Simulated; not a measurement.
## Defect calculation, host ZrO2

Level of theory: DFT PBEsol, scalar-relativistic, plane waves, PAW. (420 eV cutoff, 2×2×2 k-mesh, shifted by half a step, Gaussian smearing of 0.01 eV, collinear spin in charge -1 alone)

Host crystal, relaxed:

```
Zr O
1.0
     5.12822    0.00000   -0.00739
     0.00000    5.21127    0.00000
    -0.87703    0.00000    5.22230
Zr O
4 8
Direct
  0.72281 0.95676 0.79061
  0.72281 0.54324 0.29061
  0.27719 0.45676 0.70939
  0.27719 0.04324 0.20939
  0.07003 0.16343 0.84124
  0.07003 0.33657 0.34124
  0.55139 0.25773 0.02034
  0.44861 0.75773 0.47966
  0.55139 0.24227 0.52034
  0.44861 0.74227 0.97966
  0.92997 0.66343 0.65876
  0.92997 0.83657 0.15876
```

Supercell of 24 atoms, rows in host cell vectors: 1 0 1; -1 1 0; -1 -1 0. Atoms relax at the host's cell from a start displaced at random by 0.06 Å near the defect, so other minima may exist. The cell is small, so energies carry finite-size errors of tenths of an eV. The host's Kohn–Sham gap is 3.59 eV. Atoms are taken from and returned to the elements' standard states. Charged cells are corrected for image charges with the computed static dielectric tensor (mean 20.5) and aligned with the host's potential at far atoms (alignment terms reach 1.06 eV; the program doubts the alignment in some charges, where it is up to 1.06 eV). No band-filling term is added, and the Fermi level counts from the host's valence band top.

The defect is an interstitial at (0.000, 0.000, 0.500) of the host cell.

```json
{"charge": "0", "E_f at the valence band top (eV)": "1.69", "over the neutral state (eV)": "0.00", "moment (μB)": "0.00", "largest move (Å)": "0.61", "atoms near the site": "1 O at 1.46 Å"}
{"charge": "-1", "E_f at the valence band top (eV)": "3.25", "over the neutral state (eV)": "1.56", "moment (μB)": "1.00", "largest move (Å)": "0.53", "atoms near the site": "2 Zr at 2.10 Å, 1 O at 2.27 Å, 1 O at 2.28 Å, 1 O at 2.43 Å, 1 O at 2.44 Å, 1 O at 2.70 Å, 1 O at 2.72 Å"}
{"charge": "-2", "E_f at the valence band top (eV)": "4.19", "over the neutral state (eV)": "2.50", "moment (μB)": "0.00", "largest move (Å)": "0.97", "atoms near the site": "1 Zr at 2.08 Å, 1 Zr at 2.16 Å, 1 Zr at 2.17 Å, 1 O at 2.34 Å, 1 O at 2.40 Å, 1 O at 2.54 Å, 1 O at 2.59 Å, 1 O at 2.61 Å"}
```

Among the charges computed the stable one is 0 at the valence band top, changing to -2 at 1.25 eV. Other sites of the defect weren't tried.

**Question.** Which element is it? Judge by the nearest distance in charge 0 and covalent radii.
A. Ba
B. O
C. Fe
D. As
E. V

**Answer.** B. The nearest neighbour is O at 1.46 Å, and the summed covalent radii with O are 1.85 Å for As, 2.81 Å for Ba, 1.98 Å for Fe, 1.32 Å for O, 2.19 Å for V, so O fits best. Bonds can miss such sums by a tenth of an ångström or more.

Timing: 6 of the runs behind this (inputs of 2 to 25 atoms) took 1.2 s to 1.7 min of wall time each (median 38 s), on 4 threads of Arm Neoverse V2 (where recorded). Among them: PBEsol single point (24 atoms), 2.7 s; PBEsol relaxation (3 runs, 25 atoms), 71 s to 1.7 min each. Launch command of the longest: `dft run input.yaml --threads 4 --pin off --max-ram 10240MiB --backend cpu --events-out ev --progress --plain --runs-dir out`. Each time covers all that its run computed. Some machines were shared, and the program was a development build.
